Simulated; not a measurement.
TiGe$_{2}$: enthalpy under pressure, worked through

Method: DFT PBE, scalar-relativistic, plane waves, PAW. Settings: 420 eV cutoff, 10×10×10 k-mesh, Gaussian smearing of 0.10 eV, no spin polarisation.

Starting point, cell and atoms relaxed:

```
CELL_PARAMETERS angstrom
0.00000 4.41384 4.33067
2.53528 0.00000 4.33067
2.53528 4.41384 0.00000
ATOMIC_POSITIONS crystal
Ti 0.00000 0.00000 0.00000
Ti 0.25000 0.25000 0.25000
Ge 0.66879 0.66879 0.33121
Ge 0.33121 0.33121 0.66879
Ge 0.58121 0.58121 0.91879
Ge 0.91879 0.91879 0.58121
```

Cell and atoms were relaxed at each target pressure within the start's symmetry (Fddd), at zero temperature; other phases can be more stable under pressure. H = E + PV with P the target; E is the free energy at the smearing used, whose derivative the pressure is, per atom and counted from zero pressure.

```tsv
P (GPa)	V (Å³/atom)	E − E0 (meV)	H − H0 (meV)
0	16.154	0.0	0.0
2	15.876	1.7	199.9
5	15.502	9.7	493.5
10	14.972	34.1	968.6
20	14.132	111.3	1875.4
40	12.966	324.7	3561.8
```

Q: Thermodynamics gives dH/dP = V along a relaxed path. Integrate V over P by the trapezoid rule and compare with the computed enthalpies.

A: With 1 eV/Å³ = 160.22 GPa, each step adds the mean volume times ΔP / 160.22:
```tsv
P (GPa)	∫V dP (meV)	H − H0 (meV)	difference (meV)
2	199.9	199.9	0.1
5	493.7	493.5	0.2
10	969.2	968.6	0.6
20	1877.4	1875.4	2.0
40	3568.8	3561.8	7.0
```

V(P) curves upward, so the trapezoid rule runs high; integrating a smooth curve through the same points puts that excess at about 6.9 meV at 40 GPa, against the 7.0 meV found.

Q: At 40 GPa, how much of the enthalpy change is stored energy and how much is the PV term?

A: E rises by 325 meV/atom and PV is 40 × 12.966 / 160.22 = 3237 meV/atom, so PV makes 91 % of ΔH. So between rival structures at high pressure a small difference in volume can outweigh the difference in energy: 1 % of this volume is worth 32.4 meV/atom at this pressure.

Q: What bulk modulus do the lowest pressures give?

A: From the pressures that the runs reached, -2.00 GPa (16.465 Å³) and 1.97 GPa (15.876 Å³), B = −ΔP/Δln V = 3.97 / 0.0364 = 109 GPa, a mean over that range.

Cost: 7 of the runs behind this (inputs of 6 atoms) took 50 to 95 s of wall time each (median 59 s), on one thread of AMD EPYC 9R45 (Zen 5). Among them: PBE cell relaxation, 95 s. Launch command: `dft run input.yaml --threads 1 --pin off --max-ram 2560MiB --backend cpu --events-out ev --progress --plain --runs-dir out`. The hosts were shared, and the program was a development build.
